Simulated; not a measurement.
Input of a run:

File input.yaml:

```yaml
crystal:
  lattice:
    - [-1.4032446616, 1.4032446616, 1.3383614422]
    - [1.4032446616, -1.4032446616, 1.3383614422]
    - [1.4032446616, 1.4032446616, -1.3383614422]
  atoms:
    - { symbol: Cu, position: [0.0, 0.0, 0.0], spin: 0.6 }
kpoints:
  mp_grid: { grid: [13, 13, 13] }
scf:
  occupations: { method: fermi_dirac, width: 0.1 }
hamiltonian:
  xc: r2scan
  pseudopotentials:
    kind: all_electron
    lapw: { basis_error: 0.0005 }
    dirac_shells: { Cu: ["2p"] }
  hubbard:
    occupation_matrices:
      s0_up:
        matrix:
          - [0.98, 0.0, 0.0, 0.0, 0.0]
          - [0.0, 0.98, 0.0, 0.0, 0.0]
          - [0.0, 0.0, 0.98, 0.0, 0.0]
          - [0.0, 0.0, 0.0, 0.98, 0.0]
          - [0.0, 0.0, 0.0, 0.0, 0.98]
      s0_down:
        matrix:
          - [0.98, 0.0, 0.0, 0.0, 0.0]
          - [0.0, 0.98, 0.0, 0.0, 0.0]
          - [0.0, 0.0, 0.98, 0.0, 0.0]
          - [0.0, 0.0, 0.0, 0.98, 0.0]
          - [0.0, 0.0, 0.0, 0.0, 0.98]
    sites:
      - { site: 0, l: d, u_eff: 2, starting_ns: [{ spin: up, occupation_matrix: s0_up }, { spin: down, occupation_matrix: s0_down }] }
    double_counting: amf
    projectors: ortho-atomic
magnetization:
  spin_polarized: true
output:
  forces: true
  stress: true
  eigenvalues: true
  hubbard: {}
```

Potentials or basis: all-electron LAPW, inner shells corrected to Dirac's equation.

Run with:

```bash
$ dft run input.yaml --threads 1 --pin off --max-ram 2560MiB --backend cpu --events-out ev --progress --plain --runs-dir out
```

Question: Predict the band gap on the k mesh.

Answer: None (metal or under the smearing width).

Question: Estimate the net moment.

Answer: 0.00 μB per cell.

Question: Estimate the pressure.

Answer: 16.8 GPa.

Question: Predict the absolute moment.

Answer: 0.00 μB per cell.

Stress tensor (GPa, compression positive):
```
16.46  0.00  0.00
 0.00 16.46  0.00
 0.00  0.00 17.45
```

Caveat: the U is typed as a test and isn't derived for this compound; the starting moments weren't kept. The state reached can hang on the start; a lower one may exist.

The r2SCAN+U single point behind this took 44 s of wall time on one thread of Intel Xeon 6975P-C (Granite Rapids), with a peak memory of 0.62 GiB. The host was shared with other jobs. The program was a development build.
